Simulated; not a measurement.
# HfS: convergence and cost

One table from this session's results is given with a row withheld; the runs are named, their logs left out.

Program: an electronic-structure code. Level of theory: DFT PBE, scalar-relativistic, plane waves, PAW for the base; runs at other levels say so in their headings and inputs. These are calculated values, not measurements.

1 further run of the same task is left out (set aside as unsound or not needed).

## The system as given

It takes space group P-6m2 (No. 187, hexagonal). Conventional cell: a = 3.385 Å, b = 3.385 Å, c = 3.429 Å, α = 90.00°, β = 90.00°, γ = 120.00°. Hf (site symmetry -6m2) is surrounded by 6 S at 2.60 Å. S (site symmetry -6m2) is surrounded by 6 Hf at 2.60 Å.

As a file:

```cif
data_structure
_symmetry_space_group_name_H-M 'P 1'
_symmetry_Int_Tables_number 1
_cell_length_a 3.3852
_cell_length_b 3.3852
_cell_length_c 3.4292
_cell_angle_alpha 90.000
_cell_angle_beta 90.000
_cell_angle_gamma 120.000
_cell_volume 34.03
loop_
_atom_site_label
_atom_site_type_symbol
_atom_site_fract_x
_atom_site_fract_y
_atom_site_fract_z
_atom_site_occupancy
Hf1 Hf 0.00000 0.00000 0.00000 1
S1 S 0.66667 0.33333 0.50000 1
```

Source of the structure: the Materials Project (structure only). It is taken as it stands there.

## The base run, which the others are set against

File input.yaml:

```yaml
crystal:
  lattice:
    - [3.3851959966, 0.0, 0.0]
    - [-1.6925979983, 2.9316657298, 0.0]
    - [0.0, 0.0, 3.42923596]
  atoms:
    - { symbol: Hf, position: [0.0, 0.0, 0.0] }
    - { symbol: S, position: [0.66666667, 0.33333333, 0.5] }
basis:
  ecutwfc: 420
kpoints:
  mp_grid: { grid: [12, 12, 12] }
hamiltonian:
  xc: pbe
scf:
  occupations: { method: gaussian, width: 0.1 }
output:
  forces: true
  stress: true
  eigenvalues: true
  populations: true
  write_density: true
  write_potential: true
  elf: true
  volumetric_format: npy
```

It was run beforehand and gave: -8313.2052 eV/atom at zero smearing, pressure 2.25 GPa, largest force 0.000 eV/Å, no gap on the mesh, in 7 SCF cycles and 26 s.

The first run:

File input.yaml:

```yaml
crystal:
  lattice:
    - [3.3851959966, 0.0, 0.0]
    - [-1.6925979983, 2.9316657298, 0.0]
    - [0.0, 0.0, 3.42923596]
  atoms:
    - { symbol: Hf, position: [0.0, 0.0, 0.0] }
    - { symbol: S, position: [0.6666666667, 0.3333333333, 0.5] }
basis:
  ecutwfc: 420
kpoints:
  mp_grid: { grid: [12, 12, 12] }
hamiltonian:
  xc: lda
scf:
  occupations: { method: gaussian, width: 0.1 }
output:
  forces: true
  stress: true
  eigenvalues: true
```

Command:

```
$ dft run input.yaml --threads 1 --pin off --max-ram 2560MiB --backend cpu --events-out ev --progress --plain --runs-dir out
```

Among the steps run: Functional set to LDA; Functional set to PBEsol; Functional set to r2SCAN; Functional set to HSE06.

One table of the session follows, with a row left open; its other results are not shown here.

| functional | pressure (GPa) |
| --- | --- |
| PBE | 2.3 |
| LDA | ? |
| PBEsol | -3.5 |
| r2SCAN | 1.0 |
| HSE06 | 0.0 |

**Question.** Estimate the row for LDA.

The run gave: pressure (GPa): -7.1. In the column «pressure (GPa)» it is the lowest.

The times were taken beside other jobs on the same host; read them as orders of magnitude. The hybrids ran on a coarser mesh, which can miss the band edges, so their gaps and times are not like for like.

Limits of these values: Only the runs so marked include spin-orbit coupling; the others lack it, which matters for elements this heavy. Warnings in the runs' records: stress scf threshold loose, stress exchange threshold loose, filled band counts differ across k points.

Wall-clock times with 2 atoms in the input, where recorded: LDA single point, 18 s; PBE single point, 26 s; PBEsol single point, 30 s; r2SCAN single point, 41 s; PBE single point with spin-orbit coupling, 1.7 min; HSE06 single point, 3.2 min. They ran on one thread of Intel Xeon at 2.5 GHz (Skylake/Cascade Lake). Each time covers all that its run computed. The machines were shared, so the times are rough. The program was a development build.
